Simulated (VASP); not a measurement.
Here is a VASP 6.6.1 calculation.

Contents of INCAR:

```
PREC = Accurate
ENCUT = 600
EDIFF = 1E-6
ISMEAR = 0
SIGMA = 0.03
LREAL = False
LASPH = True
NELM = 80
ALGO = Normal
ISIF = 3
LWAVE = False
LCHARG = False
IBRION = 2
NSW = 90
EDIFFG = -0.01
LATTICE_CONSTRAINTS = .TRUE. .TRUE. .FALSE.
```

The input KPOINTS:

```
Automatic mesh
0
Gamma
  9 9 1
```

The input POSCAR:

```
As
1.0
    3.7615938000      0.0000000000      0.0000000000
   -1.8807969000      3.2576357900      0.0000000000
    0.0000000000      0.0000000000     19.2510060700
As
2
Direct
    0.3333333300      0.6666666700      0.4675080300
    0.6666666700      0.3333333300      0.5324919700
```

Potentials or basis: VASP PAW LDA potentials, release 64 (As).

Run with:

```console
$ cat potpaw_LDA.64/As/POTCAR > POTCAR
$ mpirun -np 1 vasp_std > vasp.out
```

**Question.** What does it give for the relaxed volume?

**Answer.** 103.22 Å³/atom.

**Question.** What does it give for the relaxed cell?

**Answer.** a = 3.519 Å, b = 3.519 Å, c = 19.251 Å, α = 90.00°, β = 90.00°, γ = 120.00°.

**Question.** Estimate the band gap on the k mesh.

**Answer.** 1.41 eV, indirect (least direct gap 2.08 eV).

**Question.** What does it give for the space group after relaxing (to 0.05 Å)?

**Answer.** P-3m1 (No. 164).

The path:
```tsv
step	energy change (eV)	largest force (eV/Å)	pressure (GPa)	volume (Å³)
1	0.0000	0.8623	-0.78	235.90
2	-0.2031	0.6104	0.12	210.80
3	-0.2108	0.5539	0.40	205.55
4	-0.2155	0.4025	-0.29	207.13
5	-0.2217	0.0007	0.00	206.44
```

Caveat: the volume moved by -12 % from the deposited cell, more than functionals usually miss. LDA usually gives volumes a few per cent too small.

The LDA cell relaxation behind this (2 atoms in its input) took 1.8 min (wall time) on one MPI rank of AMD EPYC 9R14 (Zen 4). The host was shared, so the time is rough.
